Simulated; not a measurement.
## TaTi under changes of volume

One of the cells (17.573 Å³/atom); the others are scaled copies at fixed shape and fractional positions:

```
Ta Ti
1.0
     1.63288   -2.29749    0.00000
     1.63288    2.29749    0.00000
     0.00000    0.00000    4.68413
Ta Ti
1 1
Direct
  0.00000 0.00000 0.00000
  0.50000 0.50000 0.50000
```

The cell comes from a database or a generator and needn't be the stable form of this composition.

* Program: an electronic-structure code
* Functional: LDA
* Potentials or basis: all-electron LAPW, scalar-relativistic
* Cutoff: 272 eV (chosen from the basis error)
* Basis error allowed: 0.001 eV/atom
* k mesh: 10 × 10 × 6
* Occupations: fermi-dirac, width 0.05 eV
* Spin: no spin polarisation

```csv
volume (Å³/atom),energy over the lowest point (meV/atom),pressure (GPa)
16.518,0.00,-0.2
16.870,4.31,-3.5
17.221,15.49,-6.5
17.573,32.91,-9.2
17.924,56.03,-11.7
18.276,?,?
18.627,117.46,-16.1
```

Q: What does the run at 18.276 Å³/atom give?

A: Energy over the lowest point 84.37 meV/atom; pressure -14.0 GPa.

Worked out: A Birch-Murnaghan fit of order 3 (a polynomial in V^(-2/3)) to the other rows has its minimum at 16.49 Å³/atom, just outside them, with B0 = V·E''(V) = 162 GPa and B' = 3.3 at fixed shape and positions, which overstates the stiffness. It gives 84.41 meV/atom at 18.276 Å³/atom, against the run's 84.37, and -dE/dV = -14.0 GPa, against -14.0.

Energies are extrapolated to zero smearing.

The runs don't all hold the same shells in valence.

Timing: 7 timed runs behind this (LDA single point; inputs of 2 atoms) needed 36 to 40 s of wall time each (median 38 s), on one thread of Arm Neoverse V2. Launch command: `dft run input.yaml --threads 1 --pin off --max-ram 3072MiB --backend cpu --events-out ev --progress --plain --runs-dir out`. The hosts were shared, and the program was a development build.
